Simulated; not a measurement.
**YHg: how the free axis answers a strain**

YHg, Pm-3m, a = 3.705 Å. The structure is a COD entry; whether it is the stable form wasn't checked. The program: r2SCAN, PAW, 500 eV, Γ-centred 14×14×14 mesh on 2 atoms, Gaussian smearing 0.10 eV; no spin polarisation. Series: biaxial strain in the a-b plane, c and atoms relaxed; x is the strain in per cent. y is the change of c in per cent of 3.705 Å.

```tsv
x (%)	y (%)
-6.0	?
-4.0	5.47
-2.0	2.47
0.0	0.00
2.0	-2.07
4.0	-4.10
6.0	-5.84
```

Q: Fit y = c1 x + c2 x² to the other rows, say what c1 measures, and predict the missing y.

A: Least squares on the rows shown. y = −1.194 x + 0.03872 x². With no stress along c, c1 = −2C12/C11 = -1.194. With a term in x³ added, the coefficient of x becomes -1.145, 4 % less, which shows how far this figure hangs on the form. At x = -6.0 the fit asked for gives 8.56 %. The run gave 9.29 %, so the fit is 0.73 % too low, 4.8 % of the span of the series, against an rms of 0.10 % on the fitted rows. The row lies outside the fitted range. With a term in x³ added, a fit to the same known rows predicts 9.05 %, so most of the miss is curvature that the known rows already hold.

Spin–orbit coupling is left out, which can shift energies with elements as heavy as these.

Wall time of the runs with 2 atoms in the input, where recorded: r2SCAN single point, 15 s on one thread of Arm Neoverse V1; r2SCAN cell relaxation (6 runs), 2 to 3.4 min each on one thread of Arm Neoverse V2. Each time covers all that its run computed. The hosts were shared with other jobs. The program was a development build.
